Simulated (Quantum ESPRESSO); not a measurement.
LuSe:

```
CELL_PARAMETERS angstrom
0.00000 2.78800 2.78800
2.78800 0.00000 2.78800
2.78800 2.78800 0.00000
ATOMIC_POSITIONS crystal
Lu 0.00000 0.00000 0.00000
Se 0.50000 0.50000 0.50000
```

```yaml
Program: Quantum ESPRESSO 7.5
Task: single point
Functional: PBE
Potentials_or_basis: SSSP 1.3 efficiency PBE
Cutoff: 748 eV
Density_cutoff: 5987 eV
k_mesh: 8 × 8 × 8
Occupations: fermi-dirac, width 0.05 eV
Spin: no spin polarisation
```

On this cell: pressure 3.2 GPa; largest force zero by symmetry; band gap on the k mesh none (metal or under the smearing width).

The same run follows on a disturbed copy (atoms moved at random, drawn with an rms of 0.05 Å):

```
Lu Se
1.0
     0.00000    2.78800    2.78800
     2.78800    0.00000    2.78800
     2.78800    2.78800    0.00000
Lu Se
1 1
Direct
  0.01550 0.00010 0.98664
  0.49845 0.50782 0.50102
```

Question: What changes?

Answer: The energy (extrapolated to zero smearing) moves by +8.4 meV/atom; pressure 3.4 GPa; largest force 0.499 eV/Å; band gap on the k mesh none (metal or under the smearing width).

Forces in eV/Å, atoms in the order of the input:
```
Lu   0.458 -0.054 -0.191
Se  -0.458  0.054  0.191
```

Stress tensor (GPa, compression positive):
```
 3.72  0.01  0.05
 0.01  3.16 -0.01
 0.05 -0.01  3.25
```

Run times: of two timed runs behind this (PBE single point; inputs of 2 atoms), the shorter needed 56 s of wall time and the longer 5.2 min, on one thread of Arm Neoverse V1. Launch command: `OMP_NUM_THREADS=1 pw.x -in pw.in > pw.out`. The hosts were shared with other jobs.
